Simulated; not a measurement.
Input and command of a plane-wave DFT calculation:

```yaml
crystal:
  lattice:
    - [4.757591066, 0.0, 0.0]
    - [0.0, 5.7827020657, 0.0]
    - [0.0, 0.0, 5.2270766964]
  atoms:
    - { symbol: Zn, position: [0.5, 0.6614915328, 0.75] }
    - { symbol: Zn, position: [0.0, 0.8385084672, 0.25] }
    - { symbol: Zn, position: [0.5, 0.3385084672, 0.25] }
    - { symbol: Zn, position: [0.0, 0.1614915328, 0.75] }
    - { symbol: F, position: [0.7288906553, 0.6143597728, 0.080155749] }
    - { symbol: F, position: [0.2288906553, 0.8856402272, 0.919844251] }
    - { symbol: F, position: [0.7711093447, 0.8856402272, 0.580155749] }
    - { symbol: F, position: [0.2711093447, 0.6143597728, 0.419844251] }
    - { symbol: F, position: [0.7288906553, 0.3856402272, 0.580155749] }
    - { symbol: F, position: [0.2288906553, 0.1143597728, 0.419844251] }
    - { symbol: F, position: [0.7711093447, 0.1143597728, 0.080155749] }
    - { symbol: F, position: [0.2711093447, 0.3856402272, 0.919844251] }
basis:
  ecutwfc: 420
kpoints:
  mp_grid: { grid: [6, 4, 6] }
hamiltonian:
  xc: pbe
scf:
  occupations: { method: gaussian, width: 0.02 }
output:
  forces: true
  stress: true
  eigenvalues: true
relax:
  adjacent_minimum: "off"
  f_tol: 0.01
  max_steps: 80
  cell: { stress_tol: 0.05 }
```

```bash
dft run input.yaml --threads 1 --pin off --max-ram 2560MiB --backend cpu --events-out ev --progress --plain --runs-dir out
```

Processor: Intel(R) Xeon(R) Processor @ 2.70GHz, 1 thread, on a host shared with other jobs.

Problem. Estimate time, memory and problem size.

Solution. About 110 s on 1 thread of Intel(R) Xeon(R) Processor @ 2.70GHz (shared host), peak memory 0.63 GiB. It solves 64 bands at 48 k points (the mesh reduced by the symmetry that the task leaves, which can be less than the crystal's) with about 2841 plane waves (on the last cell), in 22 SCF iterations over 4 ionic steps.
